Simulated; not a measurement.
# TaSeS (P3m1): convergence with k mesh

Aim: find how far k mesh must go before the results for TaSeS settle, at r2SCAN. This setting moves, with any that are tied to it; all else stays.

Everything below comes from runs of the program. Logs are shortened: lines on timing, memory, paths and dates and some standing lists are left out, and cuts for length are marked.

## Step 1: Starting point

The structure is trigonal, space group P3m1 (No. 156). Conventional cell: a = 3.433 Å, b = 3.433 Å, c = 6.400 Å, α = 90.00°, β = 90.00°, γ = 120.00°. Around Ta (site symmetry 3m) lie 3 S at 2.49 Å and 3 Se at 2.62 Å. Around Se (site symmetry 3m) lie 3 Ta at 2.62 Å. S (site symmetry 3m) has 3 Ta at 2.49 Å as nearest neighbours.

The cell comes from a database or a generator and needn't be the stable form of this composition.

## Step 2: With k mesh 3 × 3 × 2

input.yaml reads:

```yaml
crystal:
  lattice:
    - [3.4333277683, 0.0, 0.0]
    - [-1.7166638842, 2.9733490669, 0.0]
    - [0.0, 0.0, 6.39995]
  atoms:
    - { symbol: Ta, position: [0.0, 0.0, 0.010597] }
    - { symbol: Se, position: [0.6666666667, 0.3333333333, 0.743908] }
    - { symbol: S, position: [0.3333333333, 0.6666666667, 0.245495] }
hamiltonian:
  xc: r2scan
  pseudopotentials: { kind: nc, accuracy: standard }
kpoints:
  mp_grid: { grid: [3, 3, 2] }
scf:
  occupations: { method: cold, width: 0.1 }
output:
  forces: true
  stress: true
  eigenvalues: true
```

Potentials or basis: PseudoDojo standard (PBE files).

Started as:

```sh
dft run input.yaml --threads 2 --pin off --max-ram 5632MiB --backend cpu --events-out ev --progress --plain --runs-dir out
```

Wall time 5.5 s (2 threads of Arm Neoverse V1, shared host); peak memory 0.65 GiB.

Results:

- Free energy: -5438.0145 eV
- Pressure: -3.2 GPa
- Largest force: 0.372 eV/Å
- Band gap on the k mesh: none (metal or under the smearing width)

## Step 3: With k mesh 4 × 4 × 2

input.yaml, as its differences from that of step 2:

```diff
@@ -13,3 +13,3 @@
 kpoints:
-  mp_grid: { grid: [3, 3, 2] }
+  mp_grid: { grid: [4, 4, 2] }
 scf:
```

Potentials or basis: PseudoDojo standard (PBE files).

Started as:

```sh
dft run input.yaml --threads 2 --pin off --max-ram 5632MiB --backend cpu --events-out ev --progress --plain --runs-dir out
```

Run time: 5.8 s. Hardware: 2 threads of Arm Neoverse V1, shared host; peak memory 0.65 GiB.

Results:

* Free energy: -5438.1312 eV
* Pressure: -2.2 GPa
* Largest force: 0.821 eV/Å
* Band gap on the k mesh: none (metal or under the smearing width)

## Step 4: With k mesh 5 × 5 × 3

input.yaml, as its differences from that of step 3:

```diff
@@ -13,3 +13,3 @@
 kpoints:
-  mp_grid: { grid: [4, 4, 2] }
+  mp_grid: { grid: [5, 5, 3] }
 scf:
```

Started as:

```sh
dft run input.yaml --threads 2 --pin off --max-ram 5632MiB --backend cpu --events-out ev --progress --plain --runs-dir out
```

Wall time 8.3 s (2 threads of Arm Neoverse V1, shared host); peak memory 0.66 GiB.

Results:

* Free energy: -5438.1353 eV
* Pressure: -2.3 GPa
* Largest force: 0.846 eV/Å
* Band gap on the k mesh: none (metal or under the smearing width)

## Step 5: With k mesh 7 × 7 × 3

input.yaml, as its differences from that of step 4:

```diff
@@ -13,3 +13,3 @@
 kpoints:
-  mp_grid: { grid: [5, 5, 3] }
+  mp_grid: { grid: [7, 7, 3] }
 scf:
```

Started as:

```sh
dft run input.yaml --threads 2 --pin off --max-ram 5632MiB --backend cpu --events-out ev --progress --plain --runs-dir out
```

Wall time 11 s (2 threads of Arm Neoverse V1, shared host); peak memory 0.67 GiB.

What came out:

| Property | Result |
| --- | --- |
| Free energy | -5438.1088 eV |
| Pressure | -2.7 GPa |
| Largest force | 0.589 eV/Å |
| Band gap on the k mesh | none (metal or under the smearing width) |

## Step 6: With k mesh 8 × 8 × 4

input.yaml, as its differences from that of step 5:

```diff
@@ -13,3 +13,3 @@
 kpoints:
-  mp_grid: { grid: [7, 7, 3] }
+  mp_grid: { grid: [8, 8, 4] }
 scf:
```

Potentials or basis: PseudoDojo standard (PBE files).

Started as:

```sh
dft run input.yaml --threads 2 --pin off --max-ram 5632MiB --backend cpu --events-out ev --progress --plain --runs-dir out
```

Wall time 17 s (2 threads of Arm Neoverse V1, shared host); peak memory 0.71 GiB.

The run converged. Its results:

```yaml
Free_energy: -5438.1157 eV
Pressure: -2.6 GPa
Largest_force: 0.596 eV/Å
Band_gap_on_the_k_mesh: none (metal or under the smearing width)
```

## Step 7: With k mesh 10 × 10 × 5

input.yaml, as its differences from that of step 6:

```diff
@@ -13,3 +13,3 @@
 kpoints:
-  mp_grid: { grid: [8, 8, 4] }
+  mp_grid: { grid: [10, 10, 5] }
 scf:
```

Started as:

```sh
dft run input.yaml --threads 2 --pin off --max-ram 5632MiB --backend cpu --events-out ev --progress --plain --runs-dir out
```

It took 27 s on 2 threads of Arm Neoverse V1, shared host; peak memory 0.76 GiB.

Results (log left out):

| Quantity | Value |
| --- | --- |
| Free energy | -5438.1354 eV |
| Pressure | -2.6 GPa |
| Largest force | 0.649 eV/Å |
| Band gap on the k mesh | none (metal or under the smearing width) |

## Step 8: With k mesh 12 × 12 × 6

input.yaml, as its differences from that of step 7:

```diff
@@ -13,3 +13,3 @@
 kpoints:
-  mp_grid: { grid: [10, 10, 5] }
+  mp_grid: { grid: [12, 12, 6] }
 scf:
```

Started as:

```sh
dft run input.yaml --threads 2 --pin off --max-ram 5632MiB --backend cpu --events-out ev --progress --plain --runs-dir out
```

Wall time 44 s (2 threads of Arm Neoverse V1, shared host); peak memory 0.88 GiB.

Results (log left out):

| Quantity | Value |
| --- | --- |
| Free energy | -5438.1333 eV |
| Pressure | -2.6 GPa |
| Largest force | 0.647 eV/Å |
| Band gap on the k mesh | none (metal or under the smearing width) |

## Step 9: With k mesh 15 × 15 × 7

input.yaml, as its differences from that of step 8:

```diff
@@ -13,3 +13,3 @@
 kpoints:
-  mp_grid: { grid: [12, 12, 6] }
+  mp_grid: { grid: [15, 15, 7] }
 scf:
```

Potentials or basis: PseudoDojo standard (PBE files).

Started as:

```sh
dft run input.yaml --threads 2 --pin off --max-ram 5632MiB --backend cpu --events-out ev --progress --plain --runs-dir out
```

Log:

```text
Warning: hamiltonian.xc reads the kinetic-energy density τ on the library's norm-conserving files, and those of Ta, Se, S were made for PBE. This build holds files of Ta, Se, S that were made for r²SCAN, which a deck under this functional can read where it names no table (hamiltonian.pseudopotentials.accuracy or source), types no xc_functional and has no exact exchange, max_exx_coeff or level of output.embedding that keeps them out. To compare such runs, type hamiltonian.pseudopotentials: {kind: paw, frozen_core: stored} on both or, where PAW refuses one, {kind: nc, accuracy: standard}
Warning: RAYON_NUM_THREADS=2 ignored (pool sized by the plan → 2); use --threads N
Engine: dft, aarch64-unknown-linux-gnu
Pseudopotentials: kind: nc
Pseudopotential: Ta, nc, valence charge 13, recommended cutoff 789.130201 eV (normal), Ta.nc.paw (PseudoDojo's, or run here from an input of PseudoDojo's; its table is named by hamiltonian.pseudopotentials.accuracy)
Pseudopotential: Se, nc, valence charge 16, recommended cutoff 1170.089609 eV (normal), Se.nc.paw (PseudoDojo's, or run here from an input of PseudoDojo's; its table is named by hamiltonian.pseudopotentials.accuracy)
Pseudopotential: S, nc, valence charge 6, recommended cutoff 770 eV (normal), S.nc.paw (PseudoDojo's, or run here from an input of PseudoDojo's; its table is named by hamiltonian.pseudopotentials.accuracy)
Functional definition: r2SCAN
  parameter k0 = 0.174
  parameter k1 = 0.065
  parameter a1 = 4.9479
  exchange = r2scan_x(k0 = k0, k1 = k1, a1 = a1)
  correlation = r2scan_c
Crystal: 3 atoms, lattice volume = 65.334 Å³
Basis set: ecut = 1170.089609 eV, 5963 PW (Γ), exchange–correlation on 160×160×288 points (64 copies of the dense FFT grid, shifted against one another)
Bands: 22, of which v1, the nominal top of the filled ones, is band 18 counted from 1 (17 counted from 0)
Symmetry: 6 space group operations
Space group: P3m1 (ITA 156), of the structure as read, at distance tolerance 4.0e-5 Å
k-points: 165 of 1575 (time reversal used)
Non-local potential: Ta, projectors of the file, l = 0: 2, l = 1: 2, l = 2: 2, l = 3: 2
Non-local potential: Se, projectors of the file, l = 0: 2, l = 1: 2, l = 2: 2
Non-local potential: S, projectors of the file, l = 0: 2, l = 1: 2, l = 2: 2
Initial density: superposition of atomic densities (chi_scale 0.1, normalization cell, long waves kept (reshape's long-wave potential 0.13 eV rms))
Initial wavefunctions: pseudopotential atomic-orbital guess
Functional: x = r2scan, c = r2scan; τ floored in thin density (d = 2e-4 eV/Å³)
SCF iter   1: F=—  HF=-5440.852521 eV  |F-HF|=—  |Δ(HF+E_count)|=         —  Δρ=8.08e-2  dr2=1.84e1  dr2_τ=9.97e-1  ethr=3.10e-3  ⟨swp⟩=7.3  Hψ=20809  notcnv=0
preconditioner: auto → LDOS  [metal: Δε(μ)=0.002 eV  Ē_g=8.204 eV  σ=0.100 eV  W_gap=0.01  n_scr=22 (ndim 8)  ℏωp=18.9 eV  f_vac=0.017  D(μ)=2.15/eV (n_scr^D=22)  β→1.0]
SCF iter   2: F=—  HF=-5438.169382 eV  |F-HF|=—  |Δ(HF+E_count)|=    2.68e0  S|Δr|=    0.00e0  Δρ=2.41e-2  dr2=3.53e-1  dr2_τ=1.09e0  ethr=3.10e-3  ⟨swp⟩=5.8  Hψ=10829  notcnv=0  defer=27
SCF iter   3: F=—  HF=-5438.134156 eV  |F-HF|=—  |Δ(HF+E_count)|=   3.52e-2  S|Δr|=    0.00e0  Δρ=7.61e-3  dr2=2.56e-2  dr2_τ=7.24e-2  ethr=1.01e-3  ⟨swp⟩=3.0  Hψ=8366  notcnv=0  defer=25
SCF iter   4: F=—  HF=-5438.132426 eV  |F-HF|=—  |Δ(HF+E_count)|=   1.73e-3  S|Δr|=    0.00e0  Δρ=2.10e-3  dr2=2.62e-3  dr2_τ=4.22e-3  ethr=7.31e-5  ⟨swp⟩=2.0  Hψ=6344  notcnv=0  defer=25
SCF iter   5: F=—  HF=-5438.132398 eV  |F-HF|=—  |Δ(HF+E_count)|=   2.76e-5  S|Δr|=    0.00e0  Δρ=5.72e-4  dr2=2.20e-4  dr2_τ=1.35e-4  ethr=7.49e-6  ⟨swp⟩=2.2  Hψ=6170  notcnv=0  defer=25
SCF iter   6: F=—  HF=-5438.132433 eV  |F-HF|=—  |Δ(HF+E_count)|=   3.50e-5  S|Δr|=    0.00e0  Δρ=1.37e-4  dr2=1.16e-5  dr2_τ=6.85e-6  ethr=6.29e-7  ⟨swp⟩=2.9  Hψ=6596  notcnv=0  defer=25
SCF iter   7: F=—  HF=-5438.132571 eV  |F-HF|=—  |Δ(HF+E_count)|=   1.38e-4  S|Δr|=    0.00e0  Δρ=1.82e-5  dr2=1.41e-7  dr2_τ=6.81e-8  ethr=3.31e-8  ⟨swp⟩=2.1  Hψ=5508  notcnv=0  defer=25
SCF iter   8: F=-5438.132571 eV  HF=-5438.132571 eV  |F-HF|=7.38e-10  |Δ(HF+E_count)|=   1.39e-7  S|Δr|=    0.00e0  Δρ=4.04e-6  dr2=7.07e-9  dr2_τ=1.99e-8  ethr=2.86e-10  ⟨swp⟩=9.8  Hψ=21680  notcnv=0
SCF 1 converged in 8 iterations: F = -5438.132571 eV  dr2 = 7.07e-9
SCF converged after 8 iterations
Stability not checked: this state was not tested for a lower state beside it, because cold or Methfessel-Paxton smearing, or corrected tetrahedra, fill the levels in a way that the test cannot read (fill_not_monotonic; see scf.lower_state_search)
Free energy (F): -5438.132571 eV
Harris-Foulkes:  -5438.132571 eV  (|F-HF|=7.38e-10)
Internal energy: -5438.131416 eV  (E = F + TS)
E sigma→0 (E₀):  -5438.132186 eV
Entropy (-TS):   -0.001155 eV (-0.385 meV/atom)
Fermi energy:    10.367363 eV
--- Per-component energies (eV) ---
  E_band       = -584.278131
  E_kinetic    = 2703.822291
  E_local      = -4450.442808  (includes V_loc(G=0)·N_el)
  E_nonlocal   = -1269.006402
  E_hartree    = 1644.974923
  E_xc         = -1214.336797
  E_vxc        = -928.729029  (∫ρ·V_xc dr)
  E_vtau       = 70.129379  (kinetic-family band-sum trace: ∫τ·v_τ [+ j·A + Jᵃ·Aᵃ] dr)
  E_ewald      = -2853.142623
  E_smearing   = -0.001155  (= −TS)
  E_closure    = -0.000000  (closes the sum)
  Σ components = -5438.132571   (vs F -5438.132571, Δ=0.00e0)
--- Forces (eV/Å), atoms counted from 1 ---
  atom   1  Ta     0.00000000     0.00000000    -0.14560193
  atom   2  Se    -0.00000000     0.00000000     0.63441117
  atom   3  S     -0.00000000    -0.00000000    -0.48871724
  max |Σ_I F_I| component: 9.20e-5 eV/Å
--- Stress (GPa, compression-positive) ---
       -1.720798       0.000000       0.000000
        0.000000      -1.720798       0.000000
        0.000000       0.000000      -4.437141
  P = ⅓ Tr σ = -2.6262 GPa (-26.262 kbar)
--- Band table (eV; the first three rows and the last of 165) ---
  k-point 0: bands = ["-60.8798", "-37.5039", "-37.5039", "-37.4918", "-37.4918", "-37.4865", "-26.3492", "-26.3439", "-26.3439", "-5.1847", "-3.6614", "3.4951", "6.5338", "6.5338", "8.5602", "9.8766", "9.8766", "10.3899", "10.5168", "10.5168", "14.1519", "14.1519"]
  k-point 1: bands = ["-60.8798", "-37.5039", "-37.5039", "-37.4918", "-37.4918", "-37.4865", "-26.3492", "-26.3439", "-26.3439", "-5.1542", "-3.7156", "3.6343", "6.5375", "6.5375", "8.1628", "9.8576", "9.8576", "10.5143", "10.5143", "10.6240", "14.1974", "14.1974"]
  k-point 2: bands = ["-60.8798", "-37.5039", "-37.5039", "-37.4918", "-37.4918", "-37.4865", "-26.3492", "-26.3439", "-26.3439", "-5.0773", "-3.8444", "3.9976", "6.5460", "6.5460", "7.4073", "9.8155", "9.8155", "10.5087", "10.5087", "10.9553", "14.3009", "14.3009"]
  k-point 164: bands = ["-60.8694", "-37.5034", "-37.5029", "-37.4917", "-37.4913", "-37.4848", "-26.5018", "-26.4981", "-26.2967", "-3.2935", "-3.1695", "4.8671", "4.8966", "5.1238", "6.5006", "6.6307", "6.7043", "11.6487", "11.6599", "11.8080", "14.8861", "15.1104"]
```

It took 72 s on 2 threads of Arm Neoverse V1, shared host; peak memory 1.1 GiB.

What came out:

| Quantity | Value |
| --- | --- |
| Free energy | -5438.1326 eV |
| Pressure | -2.6 GPa |
| Largest force | 0.634 eV/Å |
| Band gap on the k mesh | none (metal or under the smearing width) |

## Step 10: The series at a glance

| k mesh | energy less the tightest run, at zero smearing (meV/atom) | pressure (GPa) | largest force (eV/Å) | SCF cycles | CPU time (s) | peak memory (GiB) |
| --- | --- | --- | --- | --- | --- | --- |
| 3 × 3 × 2 | 38.60 | -3.23 | 0.372 | 10 | 11 | 0.65 |
| 4 × 4 × 2 | 0.25 | -2.25 | 0.821 | 9 | 11 | 0.65 |
| 5 × 5 × 3 | -0.94 | -2.28 | 0.846 | 9 | 16 | 0.66 |
| 7 × 7 × 3 | 7.85 | -2.69 | 0.589 | 8 | 22 | 0.67 |
| 8 × 8 × 4 | 6.00 | -2.58 | 0.596 | 8 | 34 | 0.71 |
| 10 × 10 × 5 | -1.28 | -2.55 | 0.649 | 8 | 54 | 0.76 |
| 12 × 12 × 6 | -0.25 | -2.60 | 0.647 | 8 | 88 | 0.88 |
| 15 × 15 × 7 | 0.00 | -2.63 | 0.634 | 8 | 140 | 1.1 |

Against the tightest run, the energy stays within 1 meV/atom from 12 × 12 × 6 on; the pressure stays within 0.1 GPa from 7 × 7 × 3 on. Not settled before the last step: the largest force (to 0.005 eV/Å). Meshes of other sizes hit other points, so gaps and Fermi surfaces needn't settle smoothly. The tightest run that finished is the yardstick and may itself not be fully converged.

Caveats: the meta-GGA runs on potentials made for a GGA; the potentials were made for another functional, which shifts forces and pressure.
